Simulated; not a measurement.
# CoPd (R-3m): a series of runs

Runs on CoPd. Level: PBEsol. Tasks: single point, equation of state.

Program: an electronic-structure code. These are calculated values, not measurements. Logs are shortened: lines on timing, memory, paths and dates and some standing lists are left out, and cuts for length are marked.

## Step 1: The structure

Symmetry: R-3m, No. 166, trigonal system. The conventional cell has a = 2.692 Å, b = 2.692 Å, c = 12.882 Å, α = 90.00°, β = 90.00°, γ = 120.00°. Pd (site symmetry -3m) has 6 Co at 2.65 Å and 6 Pd at 2.69 Å as nearest neighbours. Around Co (site symmetry -3m) lie 6 Pd at 2.65 Å and 6 Co at 2.69 Å.

The cell comes from a database or a generator and needn't be the stable form of this composition.

## Step 2: Single point, PBEsol, collinear spin, ferromagnetic start, 12.66 Å³/atom (volume scaled by 0.94)

Input file input.yaml:

```yaml
crystal:
  lattice:
    - [1.3184573326, 0.7612116959, 4.2062637792]
    - [-1.3184573326, 0.7612116959, 4.2062637792]
    - [0.0, -1.5224233917, 4.2062637792]
  atoms:
    - { symbol: Pd, position: [0.5, 0.5, 0.5] }
    - { symbol: Co, position: [0.0, 0.0, 0.0], spin: 2.0 }
hamiltonian:
  xc: pbesol
  pseudopotentials: { kind: paw }
magnetization:
  spin_polarized: true
kpoints:
  mp_grid: { grid: [11, 11, 11] }
scf:
  occupations: { method: fermi_dirac, width: 0.05 }
output:
  forces: true
  stress: true
  eigenvalues: true
```

Potentials or basis: built-in PAW.

On the command line:

```console
> dft run input.yaml --threads 2 --pin off --max-ram 5632MiB --backend cpu --events-out ev --progress --plain --runs-dir out
```

The log of the run:

```text
Warning: RAYON_NUM_THREADS=2 ignored (pool sized by the plan → 2); use --threads N
basis.fft_grid_basis auto: the FFT boxes are laid along the combinations [[1, 0, -1], [0, 1, -1], [0, 0, 1]] of the cell's own vectors, 2.637, 2.637 and 4.473 Å long. The dense box has 18×18×30 points. Along the cell's own vectors, as sized, it would have 30×30×30, 2.78 times as many. Of the 12 symmetry operations that the crystal satisfies within crystal.symmetry.tolerance (time reversal apart; of a slab, those that keep its plane) the dense box along the cell's own vectors carries 12, and the one as laid loses 8 of those. basis.fft_grid_basis: typed keeps the cell's own vectors: state it where this run's energies or levels are differenced outside the engine with another run's, or held beside a run that keeps those vectors.
Engine: dft, x86_64-unknown-linux-gnu
Pseudopotentials: kind: paw
Pseudopotential: Pd, paw, valence charge 18, recommended cutoff 420 eV (normal), Pd.paw
Pseudopotential: Co, paw, valence charge 17, recommended cutoff 420 eV (normal), Co.paw
Functional definition: PBEsol
  exchange = pbesol_x
  correlation = pbesol_c
Crystal: 2 atoms, lattice volume = 25.329 Å³
Basis set: ecut = 420 eV, 501 PW (Γ), FFT grids on a1−a3, a2−a3, a3, exchange–correlation on 36×36×60 points (8 copies of the dense FFT grid, shifted against one another)
Bands: 23, of which v1, the nominal top of the filled ones, is band 18 counted from 1 (17 counted from 0)
Symmetry: 12 space group operations
Space group: R-3m (ITA 166), of the structure as read, at distance tolerance 2.9e-5 Å
Magnetic group: BNS 166.97 (UNI 1327), of the structure as read, at distance tolerance 2.9e-5 Å
k-points: 146 of 1331
Non-local potential: Pd, projectors of the file, l = 0: 2, l = 1: 2, l = 2: 2, l = 3: 1
Non-local potential: Co, projectors of the file, l = 0: 3, l = 1: 2, l = 2: 3, l = 3: 1
PAW form: soft (Blöchl's): semilocal exchange-correlation on the pseudo side does not see the compensation charge
PAW frozen core: Pd, regenerated for the run's functional, and the local potential with it (the file was generated under x = pbe(κ = 0.804, μ = 0.2195149727645171), c = pbe(β = 0.06672455060314922))
PAW frozen core: Co, regenerated for the run's functional, and the local potential with it (the file was generated under x = pbe(κ = 0.804, μ = 0.2195149727645171), c = pbe(β = 0.06672455060314922))
PAW one-centre angular grid: Pd, 590 points (default); XC on 64 Gauss nodes
PAW one-centre angular grid: Co, 590 points (default); XC on 64 Gauss nodes
Initial density: superposition of atomic densities (chi_scale 0.1, normalization cell)
Starting moments: Σ|m| = 2 μB on 1 of 2 sites
Initial wavefunctions: pseudopotential atomic-orbital guess
Functional: x = pbesol(κ = 0.804, μ = 0.12345679012345678), c = pbesol(β = 0.046)
SCF iter   1: F=—  HF=-12001.029093 eV  |F-HF|=—  |Δ(HF+E_count)|=         —  Δρ=1.78e-1 (↑1.19e-1 ↓1.78e-1)  dr2=3.23e1  dr2_m=9.69e-1  M=1.274 μB ∫|m|=1.323 μB  β_m=0.30  ethr=3.10e-3  ⟨swp⟩=5.6  Hψ=26538  notcnv=0
Mixer restart at iter 1: flushing history
preconditioner: auto → none  [metal: Δε(μ)=0.004 eV  Ē_g=9.343 eV  σ=0.050 eV  W_gap=0.02  n_scr=8 (ndim 8)  ℏωp=32.2 eV  f_vac=0.000  D(μ)=2.89/eV (n_scr^D=36)  sad-step TF]
SCF iter   2: F=—  HF=-11999.977826 eV  |F-HF|=—  |Δ(HF+E_count)|=    1.05e0  Δρ=6.86e-2 (↑4.02e-2 ↓6.86e-2)  dr2=5.63e0  dr2_m=6.10e-2  M=1.875 μB ∫|m|=1.951 μB  β_m=0.36  ethr=3.10e-3  ⟨swp⟩=2.9  Hψ=14829  notcnv=0  defer=59
SCF iter   3: F=—  HF=-11999.511089 eV  |F-HF|=—  |Δ(HF+E_count)|=   4.67e-1  Δρ=5.13e-2 (↑4.27e-2 ↓5.13e-2)  dr2=5.48e-1  dr2_m=3.34e-1  M=2.159 μB ∫|m|=2.280 μB  β_m=0.40  ethr=3.10e-3  ⟨swp⟩=2.9  Hψ=13601  notcnv=0  defer=61
SCF iter   4: F=—  HF=-11999.518379 eV  |F-HF|=—  |Δ(HF+E_count)|=   7.29e-3  Δρ=5.40e-2 (↑1.73e-2 ↓5.40e-2)  dr2=6.27e-1  dr2_m=1.93e-1  M=2.185 μB ∫|m|=2.327 μB  β_m=0.37  ethr=1.57e-3  ⟨swp⟩=2.8  Hψ=13290  notcnv=0  defer=85
SCF iter   5: F=—  HF=-11999.411623 eV  |F-HF|=—  |Δ(HF+E_count)|=   1.07e-1  Δρ=1.66e-2 (↑1.41e-2 ↓1.66e-2)  dr2=8.88e-3  dr2_m=5.30e-2  M=2.174 μB ∫|m|=2.325 μB  β_m=0.58  ethr=1.57e-3  ⟨swp⟩=2.2  Hψ=9623  notcnv=0  defer=85
SCF iter   6: F=—  HF=-11999.420348 eV  |F-HF|=—  |Δ(HF+E_count)|=         —  Δρ=4.28e-3 (↑4.05e-3 ↓4.28e-3)  dr2=5.85e-3  dr2_m=2.25e-3  M=2.171 μB ∫|m|=2.352 μB  β_m=0.58  ethr=2.54e-5  ⟨swp⟩=2.0  Hψ=13911  notcnv=0  defer=83
Mixer restart at iter 6: flushing history
SCF iter   7: F=—  HF=-11999.428027 eV  |F-HF|=—  |Δ(HF+E_count)|=   7.68e-3  Δρ=4.37e-3 (↑2.28e-3 ↓4.37e-3)  dr2=5.17e-3  dr2_m=1.95e-3  M=2.169 μB ∫|m|=2.354 μB  β_m=0.63  ethr=1.67e-5  ⟨swp⟩=2.2  Hψ=11921  notcnv=0  defer=83
SCF iter   8: F=—  HF=-11999.432635 eV  |F-HF|=—  |Δ(HF+E_count)|=   4.61e-3  Δρ=2.06e-3 (↑2.06e-3 ↓9.79e-4)  dr2=3.17e-3  dr2_m=1.07e-4  M=2.168 μB ∫|m|=2.355 μB  β_m=0.55  ethr=1.48e-5  ⟨swp⟩=2.1  Hψ=11927  notcnv=0  defer=84
SCF iter   9: F=—  HF=-11999.432099 eV  |F-HF|=—  |Δ(HF+E_count)|=   5.36e-4  Δρ=3.99e-3 (↑8.00e-4 ↓3.99e-3)  dr2=5.18e-3  dr2_m=6.58e-4  M=2.164 μB ∫|m|=2.352 μB  β_m=0.43  ethr=9.06e-6  ⟨swp⟩=2.2  Hψ=11496  notcnv=0  defer=83
SCF iter  10: F=—  HF=-11999.432494 eV  |F-HF|=—  |Δ(HF+E_count)|=   3.95e-4  Δρ=9.67e-4 (↑2.77e-4 ↓9.67e-4)  dr2=2.17e-4  dr2_m=8.65e-5  M=2.165 μB ∫|m|=2.354 μB  β_m=0.47  ethr=9.06e-6  ⟨swp⟩=1.9  Hψ=9139  notcnv=0  defer=83
SCF iter  11: F=—  HF=-11999.432510 eV  |F-HF|=—  |Δ(HF+E_count)|=   1.55e-5  Δρ=1.87e-4 (↑1.87e-4 ↓7.01e-5)  dr2=4.40e-6  dr2_m=2.42e-6  M=2.165 μB ∫|m|=2.354 μB  β_m=0.63  ethr=6.20e-7  ⟨swp⟩=2.0  Hψ=8464  notcnv=0  defer=84
SCF iter  12: F=—  HF=-11999.432514 eV  |F-HF|=—  |Δ(HF+E_count)|=   3.92e-6  Δρ=8.56e-5 (↑8.56e-5 ↓2.90e-5)  dr2=5.79e-7  dr2_m=6.11e-7  M=2.165 μB ∫|m|=2.354 μB  β_m=0.70  ethr=1.26e-8  ⟨swp⟩=2.2  Hψ=8653  notcnv=0  defer=84
SCF iter  13: F=—  HF=-11999.432514 eV  |F-HF|=—  |Δ(HF+E_count)|=   1.51e-7  Δρ=1.63e-5 (↑1.63e-5 ↓1.02e-5)  dr2=1.25e-7  dr2_m=7.12e-9  M=2.165 μB ∫|m|=2.354 μB  β_m=0.85  ethr=1.65e-9  ⟨swp⟩=2.3  Hψ=11503  notcnv=0  defer=84
SCF iter  14: F=—  HF=-11999.432514 eV  |F-HF|=—  |Δ(HF+E_count)|=   3.15e-8  Δρ=2.47e-6 (↑2.28e-6 ↓2.47e-6)  dr2=3.47e-9  dr2_m=9.98e-11  M=2.165 μB ∫|m|=2.354 μB  β_m=0.85  ethr=3.58e-10  ⟨swp⟩=2.2  Hψ=8810  notcnv=0  defer=84
SCF iter  15: F=-11999.432514 eV  HF=-11999.432514 eV  |F-HF|=7.44e-9  |Δ(HF+E_count)|=  7.66e-10  Δρ=4.34e-6 (↑8.61e-7 ↓4.34e-6)  dr2=8.20e-9  dr2_m=7.27e-10  M=2.165 μB ∫|m|=2.354 μB  ethr=9.90e-12  ⟨swp⟩=2.7  Hψ=21643  notcnv=0
SCF 1 converged in 15 iterations: F = -11999.432514 eV  dr2 = 8.20e-9
SCF converged after 15 iterations
Magnetization: 2.1648 μB (18.5824 up, 16.4176 down)
Absolute magnetization: 2.3541 μB (∫|ρ↑−ρ↓|, with the PAW one-centre terms)
Spin contamination: 0.0544 ħ² per cell (⟨S²⟩ above its minimum at these occupations)
Per-site moments (μB) at R_I (Å): [(0.32016422886384105, 1.0709867017214494), (1.9303986364549173, 1.0709867017214494)]
Free energy (F): -11999.432514 eV
Harris-Foulkes:  -11999.432514 eV  (|F-HF|=7.44e-9)
Internal energy: -11999.416869 eV  (E = F + TS)
E sigma→0 (E₀):  -11999.424692 eV
Entropy (-TS):   -0.015645 eV (-7.822 meV/atom)
Fermi energy:    19.835602 eV
--- Per-component energies (eV) ---
  E_band       = -372.411076
  E_kinetic    = 966.070793
  E_local      = -4584.914650  (includes V_loc(G=0)·N_el)
  E_nonlocal   = 676.615745
  E_hartree    = 1901.396739
  E_xc         = -325.405805
  E_vxc        = -415.647136  (∫ρ·V_xc dr)
  E_paw        = -5167.954945  (= ΣΔE_a)
  E_vpaw       = -817.327603  (= ΣTr[D̂ρ^β])
  E_aug_tail   = 0.000224  (compensation charges beyond the density's cutoff)
  E_ewald      = -5465.715913
  E_core_change = 0.490943  (= ΣΔE_core)
  E_smearing   = -0.015645  (= −TS)
  E_closure    = 0.000000  (closes the sum)
  Σ components = -11999.432514   (vs F -11999.432514, Δ=0.00e0)
--- Forces (eV/Å), atoms counted from 1 ---
  atom   1  Pd     0.00000000    -0.00000000     0.00000000
  atom   2  Co    -0.00000000    -0.00000000    -0.00000000
  max |Σ_I F_I| component: 6.73e-29 eV/Å
--- Stress (GPa, compression-positive) ---
        1.222317       0.000000       0.000000
        0.000000       1.222317       0.000000
        0.000000       0.000000       2.847070
  P = ⅓ Tr σ = 1.7639 GPa (17.639 kbar)
--- Band table (eV; the first three rows and the last of 292) ---
  k-point 0 ↑: bands = ["-76.0759", "-65.0282", "-39.5609", "-39.3588", "-39.3588", "-30.8329", "-30.4798", "-30.4798", "11.3113", "13.8098", "16.1616", "16.1616", "16.8535", "16.8535", "16.9102", "18.0584", "18.0584", "19.0865", "19.0865", "20.0203", "26.6251", "36.8837", "39.0981"]
  k-point 1 ↑: bands = ["-76.0746", "-65.0231", "-39.5594", "-39.3691", "-39.3613", "-30.8280", "-30.5198", "-30.4894", "11.5959", "14.0144", "16.0251", "16.3393", "16.6963", "16.9258", "16.9777", "17.9641", "18.0939", "18.1406", "19.0196", "21.2399", "26.7104", "36.9387", "38.5712"]
  k-point 2 ↑: bands = ["-76.0711", "-65.0095", "-39.5552", "-39.3967", "-39.3682", "-30.8148", "-30.6264", "-30.5151", "12.3896", "14.5108", "15.7601", "16.2105", "16.7727", "17.0953", "17.1615", "17.3011", "17.8178", "18.2257", "18.8440", "22.8751", "27.0856", "34.5518", "37.7930"]
  k-point 145 ↓: bands = ["-73.7907", "-64.7451", "-37.2896", "-37.1516", "-37.1429", "-30.5127", "-30.2568", "-30.2263", "13.4494", "13.8565", "16.1534", "16.4330", "16.8333", "17.8088", "18.3533", "19.0685", "19.1378", "19.2744", "20.1198", "20.2574", "33.9854", "36.0276", "37.5740"]
```

It took 22 s on 2 threads of Intel Xeon at 2.50GHz (Skylake/Cascade Lake), shared host; peak memory 0.46 GiB.

What came out:

```yaml
Free_energy: -11999.4325 eV
Pressure: 1.8 GPa
Band_gap_on_the_k_mesh: none (metal or under the smearing width)
Net_moment: 2.16 μB per cell
Absolute_moment: 2.35 μB per cell
Site_moments: Pd +0.32; Co +1.93 μB
```

Caveat: the PAW data sets come from PBE, with cores solved anew for the run's functional, which leaves a small shift of forces and pressure.

## Step 3: Single point, PBEsol, collinear spin, ferromagnetic start, 12.93 Å³/atom (volume scaled by 0.96)

Edit input.yaml of step 2 so:

```diff
@@ -2,5 +2,5 @@
   lattice:
-    - [1.3184573326, 0.7612116959, 4.2062637792]
-    - [-1.3184573326, 0.7612116959, 4.2062637792]
-    - [0.0, -1.5224233917, 4.2062637792]
+    - [1.3277425493, 0.7665725182, 4.2358863311]
+    - [-1.3277425493, 0.7665725182, 4.2358863311]
+    - [0.0, -1.5331450365, 4.2358863311]
   atoms:
@@ -21 +21,5 @@
   eigenvalues: true
+  write_density: true
+  write_potential: true
+  elf: true
+  volumetric_format: npy
```

Potentials or basis: built-in PAW.

On the command line:

```console
> dft run input.yaml --threads 2 --pin off --max-ram 5632MiB --backend cpu --events-out ev --progress --plain --runs-dir out
```

Run time: 24 s. Hardware: 2 threads of Intel Xeon at 2.50GHz (Skylake/Cascade Lake), shared host; peak memory 0.47 GiB.

It converged, with:

```yaml
Free_energy: -11999.4308 eV
Pressure: -2.7 GPa
Band_gap_on_the_k_mesh: none (metal or under the smearing width)
Net_moment: 2.17 μB per cell
Absolute_moment: 2.37 μB per cell
Site_moments: Pd +0.31; Co +1.95 μB
```

Caveat: the PAW data sets come from PBE, with cores solved anew for the run's functional, which leaves a small shift of forces and pressure.

## Step 4: Single point, PBEsol, collinear spin, ferromagnetic start, 13.20 Å³/atom (volume scaled by 0.98)

Edit input.yaml of step 3 so:

```diff
@@ -2,5 +2,5 @@
   lattice:
-    - [1.3277425493, 0.7665725182, 4.2358863311]
-    - [-1.3277425493, 0.7665725182, 4.2358863311]
-    - [0.0, -1.5331450365, 4.2358863311]
+    - [1.3368996838, 0.7718593923, 4.2651002635]
+    - [-1.3368996838, 0.7718593923, 4.2651002635]
+    - [0.0, -1.5437187847, 4.2651002635]
   atoms:
```

On the command line:

```console
> dft run input.yaml --threads 2 --pin off --max-ram 5632MiB --backend cpu --events-out ev --progress --plain --runs-dir out
```

Wall time 26 s (2 threads of Intel Xeon at 2.50GHz (Skylake/Cascade Lake), shared host); peak memory 0.47 GiB.

It converged, with:

```
Free energy            : -11999.4150 eV
Pressure               : -6.6 GPa
Band gap on the k mesh : none (metal or under the smearing width)
Net moment             : 2.18 μB per cell
Absolute moment        : 2.38 μB per cell
Site moments           : Pd +0.31; Co +1.96 μB
```

Caveat: the PAW data sets come from PBE, with cores solved anew for the run's functional, which leaves a small shift of forces and pressure.

## Step 5: Single point, PBEsol, collinear spin, ferromagnetic start, 13.47 Å³/atom

Input file input.yaml:

```yaml
crystal:
  lattice:
    - [1.3459330638, 0.7770748167, 4.2939193827]
    - [-1.3459330638, 0.7770748167, 4.2939193827]
    - [0.0, -1.5541496334, 4.2939193827]
  atoms:
    - { symbol: Pd, position: [0.5, 0.5, 0.5] }
    - { symbol: Co, position: [0.0, 0.0, 0.0], spin: 2.0 }
hamiltonian:
  xc: pbesol
  pseudopotentials: { kind: paw }
magnetization:
  spin_polarized: true
kpoints:
  mp_grid: { grid: [11, 11, 11] }
scf:
  occupations: { method: fermi_dirac, width: 0.05 }
output:
  forces: true
  stress: true
  eigenvalues: true
```

On the command line:

```console
> dft run input.yaml --threads 2 --pin off --max-ram 5632MiB --backend cpu --events-out ev --progress --plain --runs-dir out
```

Run time: 23 s. Hardware: 2 threads of Intel Xeon at 2.50GHz (Skylake/Cascade Lake), shared host; peak memory 0.47 GiB.

Results (log left out):

```yaml
Free_energy: -11999.3868 eV
Pressure: -10.1 GPa
Band_gap_on_the_k_mesh: none (metal or under the smearing width)
Net_moment: 2.19 μB per cell
Absolute_moment: 2.39 μB per cell
Site_moments: Pd +0.30; Co +1.98 μB
```

Caveat: the PAW data sets come from PBE, with cores solved anew for the run's functional, which leaves a small shift of forces and pressure.

## Step 6: Single point, PBEsol, collinear spin, ferromagnetic start, 13.74 Å³/atom (volume scaled by 1.02)

Edit input.yaml of step 5 so:

```diff
@@ -2,5 +2,5 @@
   lattice:
-    - [1.3459330638, 0.7770748167, 4.2939193827]
-    - [-1.3459330638, 0.7770748167, 4.2939193827]
-    - [0.0, -1.5541496334, 4.2939193827]
+    - [1.3548467876, 0.7822211575, 4.3223567636]
+    - [-1.3548467876, 0.7822211575, 4.3223567636]
+    - [0.0, -1.564442315, 4.3223567636]
   atoms:
@@ -21 +21,5 @@
   eigenvalues: true
+  write_density: true
+  write_potential: true
+  elf: true
+  volumetric_format: npy
```

Potentials or basis: built-in PAW.

On the command line:

```console
> dft run input.yaml --threads 2 --pin off --max-ram 5632MiB --backend cpu --events-out ev --progress --plain --runs-dir out
```

Run time: 26 s. Hardware: 2 threads of Intel Xeon at 2.50GHz (Skylake/Cascade Lake), shared host; peak memory 0.47 GiB.

Results (log left out):

* Free energy: -11999.3477 eV
* Pressure: -13.1 GPa
* Band gap on the k mesh: none (metal or under the smearing width)
* Net moment: 2.19 μB per cell
* Absolute moment: 2.40 μB per cell
* Site moments: Pd +0.29; Co +1.99 μB

Caveat: the PAW data sets come from PBE, with cores solved anew for the run's functional, which leaves a small shift of forces and pressure.

## Step 7: Single point, PBEsol, collinear spin, ferromagnetic start, 14.01 Å³/atom (volume scaled by 1.04)

Input file input.yaml:

```yaml
crystal:
  lattice:
    - [1.3636447405, 0.787300658, 4.3504248018]
    - [-1.3636447405, 0.787300658, 4.3504248018]
    - [0.0, -1.574601316, 4.3504248018]
  atoms:
    - { symbol: Pd, position: [0.5, 0.5, 0.5] }
    - { symbol: Co, position: [0.0, 0.0, 0.0], spin: 2.0 }
hamiltonian:
  xc: pbesol
  pseudopotentials: { kind: paw }
magnetization:
  spin_polarized: true
kpoints:
  mp_grid: { grid: [11, 11, 11] }
scf:
  occupations: { method: fermi_dirac, width: 0.05 }
output:
  forces: true
  stress: true
  eigenvalues: true
```

On the command line:

```console
> dft run input.yaml --threads 2 --pin off --max-ram 5632MiB --backend cpu --events-out ev --progress --plain --runs-dir out
```

Run time: 26 s. Hardware: 2 threads of Intel Xeon at 2.50GHz (Skylake/Cascade Lake), shared host; peak memory 0.47 GiB.

Results (log left out):

- Free energy: -11999.2990 eV
- Pressure: -15.8 GPa
- Band gap on the k mesh: none (metal or under the smearing width)
- Net moment: 2.19 μB per cell
- Absolute moment: 2.41 μB per cell
- Site moments: Pd +0.29; Co +2.00 μB

Caveat: the PAW data sets come from PBE, with cores solved anew for the run's functional, which leaves a small shift of forces and pressure.

## Step 8: Single point, PBEsol, collinear spin, ferromagnetic start, 14.28 Å³/atom (volume scaled by 1.06)

Edit input.yaml of step 7 so:

```diff
@@ -2,5 +2,5 @@
   lattice:
-    - [1.3636447405, 0.787300658, 4.3504248018]
-    - [-1.3636447405, 0.787300658, 4.3504248018]
-    - [0.0, -1.574601316, 4.3504248018]
+    - [1.37233061, 0.7923154471, 4.378135261]
+    - [-1.37233061, 0.7923154471, 4.378135261]
+    - [0.0, -1.5846308942, 4.378135261]
   atoms:
```

On the command line:

```console
> dft run input.yaml --threads 2 --pin off --max-ram 5632MiB --backend cpu --events-out ev --progress --plain --runs-dir out
```

It took 22 s on 2 threads of Intel Xeon at 2.50GHz (Skylake/Cascade Lake), shared host; peak memory 0.48 GiB.

The run converged. Its results:

| Quantity | Value |
| --- | --- |
| Free energy | -11999.2420 eV |
| Pressure | -18.1 GPa |
| Band gap on the k mesh | none (metal or under the smearing width) |
| Net moment | 2.20 μB per cell |
| Absolute moment | 2.42 μB per cell |
| Site moments | Pd +0.28; Co +2.02 μB |

Caveat: the PAW data sets come from PBE, with cores solved anew for the run's functional, which leaves a small shift of forces and pressure.

## Step 9: Equation of state, PBEsol, collinear spin, ferromagnetic start

Potentials or basis: built-in PAW.

No new run: the results of the series are fitted here.

Results:

```yaml
Equilibrium_volume: 12.77 Å³/atom
Bulk_modulus_at_fixed_shape_and_positions: 215 GPa
Pressure_derivative_of_the_bulk_modulus: 5.1
```

Energy against volume, from the lowest point:
| volume (Å³/atom) | energy (meV/atom) |
| --- | --- |
| 12.665 | 0.00 |
| 12.934 | 0.86 |
| 13.203 | 8.76 |
| 13.473 | 22.86 |
| 13.742 | 42.42 |
| 14.012 | 66.76 |
| 14.281 | 95.28 |

Caveat: the cell was scaled at fixed shape and fractional positions, which overstates the stiffness of a crystal with free parameters, most of all of layers and chains.
